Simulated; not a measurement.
# GeSe2: further runs on the relaxed cell, part 3 of 3

The task, for GeSe2: relax it again with other functionals.

DFT PBE, scalar-relativistic, plane waves, PAW. Earlier steps stand in the parts before. Steps at another level of theory say so in their titles or inputs.

### Step 5. A further run, with the input changed

File input.yaml:

```yaml
crystal:
  lattice:
    - [-2.8210223554, 2.8210223554, 4.9686615799]
    - [2.8210223554, -2.8210223554, 4.9686615799]
    - [2.8210223554, 2.8210223554, -4.9686615799]
  atoms:
    - { symbol: Ge, position: [0.75, 0.25, 0.5] }
    - { symbol: Ge, position: [0.0, 0.0, 0.0] }
    - { symbol: Se, position: [0.6135799175, 0.625, 0.4885799175] }
    - { symbol: Se, position: [0.375, 0.8635799175, -0.0114200825] }
    - { symbol: Se, position: [0.875, 0.3864200825, 1.0114200825] }
    - { symbol: Se, position: [0.1364200825, 0.125, 0.5114200825] }
basis:
  ecutwfc: 420
kpoints:
  mp_grid: { grid: [6, 6, 6] }
hamiltonian:
  xc: pbe
  dispersion: d3bj
scf:
  occupations: { method: gaussian, width: 0.02 }
  max_iter: 3
output:
  forces: true
  eigenvalues: true
  stress: true
```

Started as:

```bash
dft run input.yaml --threads 1 --pin off --max-ram 2560MiB --backend cpu --events-out ev --progress --plain --runs-dir out
```

Standard output:

```text
Warning: RAYON_NUM_THREADS=1 ignored (pool sized by the plan → 1); use --threads N
Engine: dft, x86_64-unknown-linux-gnu
Pseudopotentials: kind: paw
Pseudopotential: Ge, paw, valence charge 14, recommended cutoff 420 eV (normal), Ge.paw
Pseudopotential: Se, paw, valence charge 16, recommended cutoff 420 eV (normal), Se.paw
Functional definition: PBE
  parameter kappa = 0.804
  parameter beta = 0.06672455060314922
  exchange = pbe_x(kappa = kappa, mu = beta*pi^2/3)
  correlation = pbe_c(beta = beta)
Crystal: 6 atoms, lattice volume = 158.166 Å³
Basis set: ecut = 420 eV, 3097 PW (Γ), exchange–correlation on 90×90×90 points (8 copies of the dense FFT grid, shifted against one another)
Bands: 56, of which v1, the nominal top of the filled ones, is band 46 counted from 1 (45 counted from 0)
Symmetry: 8 space group operations
Space group: I-42d (ITA 122), of the structure as read, at distance tolerance 5.4e-5 Å
k-points: 30 of 216 (time reversal used)
Non-local potential: Ge, projectors of the file, l = 0: 2, l = 1: 2, l = 2: 3, l = 3: 1
Non-local potential: Se, projectors of the file, l = 0: 2, l = 1: 2, l = 2: 3, l = 3: 1
PAW form: soft (Blöchl's): semilocal exchange-correlation on the pseudo side does not see the compensation charge
PAW one-centre angular grid: Ge, 590 points (default); XC on 64 Gauss nodes
PAW one-centre angular grid: Se, 590 points (default); XC on 64 Gauss nodes
Initial density: superposition of atomic densities (neutral atoms: chi_scale 0, normalization atom), corrected by the library's trained network
Initial wavefunctions: pseudopotential atomic-orbital guess
Functional: x = pbe(κ = 0.804, μ = 0.2195149727645171), c = pbe(β = 0.06672455060314922)
SCF iter   1: F=—  HF=-30469.531372 eV  |F-HF|=—  |Δ(HF+E_count)|=         —  Δρ=1.23e-3  dr2=2.15e-3  ethr=1.77e-3  ⟨swp⟩=5.5  Hψ=15005  notcnv=0
preconditioner: auto → Resta (q_TF=auto, 2.493 Å⁻¹)  ε∞=3.7  [insulator: Δε(μ)=1.197 eV  Ē_g=10.242 eV  σ=0.020 eV  W_gap=1.00  n_scr=34 (ndim 8)  ℏωp=16.7 eV  f_vac=0.082  D(μ)=0.00/eV (n_scr^D=0)  ε∞_Penn≈3.7]
SCF iter   2: F=—  HF=-30469.531645 eV  |F-HF|=—  |Δ(HF+E_count)|=   2.73e-4  Δρ=6.16e-4  dr2=4.38e-4  ethr=2.34e-6  ⟨swp⟩=4.4  Hψ=8022  notcnv=0
SCF iter   3: F=—  HF=-30469.531958 eV  |F-HF|=—  |Δ(HF+E_count)|=   3.14e-4  Δρ=1.07e-4  dr2=1.07e-5  ethr=4.76e-7  ⟨swp⟩=4.2  Hψ=6955  notcnv=0
Error: did not converge after 3 iterations: dr2 = 1.07e-5 (threshold 1.00e-7), under the density mixer `msr1`, which `scf.mixing.algorithm: auto` chose by the deck's other keys (type `scf.mixing.algorithm: msr1` to keep it); raise `scf.max_iter`, which need not help a stalled SCF, or adjust the mixing (`scf.mixing`) or, under a smearing, its width (`scf.occupations.width`, in either direction: another width is another result); this SCF holds its density and magnetisation to the symmetry operations that it keeps, and cannot end on a state that breaks one of them: if the state sought breaks one, re-run with `crystal.symmetry.detect: false`, without `crystal.symmetry.time_reversal: true`, on a non-collinear deck whose state breaks time reversal, with `crystal.symmetry.time_reversal: false` beside it (there exact exchange or a DFT+U term alone can polarise the run; a magnetic state wants starting moments), where the deck allows it (that run may end on another state, and need not converge either); this run sums exchange and correlation on more points than the dense box has (`basis.xc_grid`), where a deck that converges on the dense box may not converge: try another level (where the key is left out runs that use forces, runs that use the stress, dielectric runs by a finite field, finite-displacement phonons, runs of phonons.displacement_patterns under a GGA or a meta-GGA, phonons by method: dfpt, dielectric runs by the response, runs on support functions, runs on PAW files under a meta-GGA or a hybrid on one, runs at kind: all_electron or under a hybrid on a GGA, runs under a text's formulas of a gradient, and runs on PAW files that evaluate rPW86 or Becke's exchange or LYP's correlation can take a finer level, which can go by the root key accuracy; a number is taken as typed), or, where it is served, `1`, the dense box, on which forces and the stress change with where the atoms sit on the grid; a lower level also moves a field's Born charges, by the response (dielectric, § Limitations, in the input reference) or by a finite field; under a meta-GGA, try another mixer (`scf.mixing.algorithm: anderson` or `broyden`); mind that the stability of the state on which such a run converges can go unchecked at the default of `scf.lower_state_search`; see `basis.xc_grid`, Limitations — the other mixer that `auto` picks from is left to try (`scf.mixing.algorithm: broyden`); it can need more iterations, either can converge an SCF that the other leaves open, and the two can end on different states; the input reference at `scf.mixing.algorithm` says more, and from which start to try it
```

Wall time 24 s (1 thread of AMD EPYC (Zen 3), shared host); peak memory 0.49 GiB.

Convergence of the two runs. The quantity is the density residual dr2, in eV.

| cycle | this run | step 4 |
| --- | --- | --- |
| 1 | 0.00215 | 0.00174 |
| 2 | 4.4e-4 | 5.0e-4 |
| 3 | 1.1e-5 | 9.5e-5 |
| 4 | - | 1.2e-5 |
| 5 | - | 1.6e-6 |
| 6 | - | 2.3e-7 |
| 7 | - | 2.4e-8 |

### Step 6. Reading the log

After 3 cycles the loop was ended unconverged. The density residual dr2 fell from 0.00215 to 1.1e-5 eV (threshold 1.0e-7) and was still falling. Its numbers are not properties of the system.

Look at the input: scf.max_iter is 3. The run was allowed too few self-consistency cycles to reach its threshold.

Fix: delete scf.max_iter (the default then holds).

### Step 7. One structure, several functionals

Lengths are those of the vectors of the cell that was run.

| functional | a (Å) | b (Å) | c (Å) | volume (Å³/atom) | against the listed cell | gap on the mesh (eV) |
| --- | --- | --- | --- | --- | --- | --- |
| PBE | 6.465 | 6.465 | 6.465 | 29.52 | +5.0 % | 1.63 |
| LDA | 6.292 | 6.292 | 6.292 | 25.15 | -10.5 % | 1.04 |
| PBE+D3(BJ) | 6.372 | 6.372 | 6.372 | 26.36 | -6.2 % | 1.20 |

### Step 8. Results

The summary covers parts 1 to 3.

```
                                                                                    quantity                        value
step 3, run with occupations.method tetrahedron_uncorrected, width left out (against step 2)                 0.0 meV/atom
                                                step 5, run with max_iter 3 (against step 4)  not converged, 3 SCF cycles
```

What this shows: The volumes rise in the order LDA, PBE+D3(BJ), PBE, over 17.4 %.
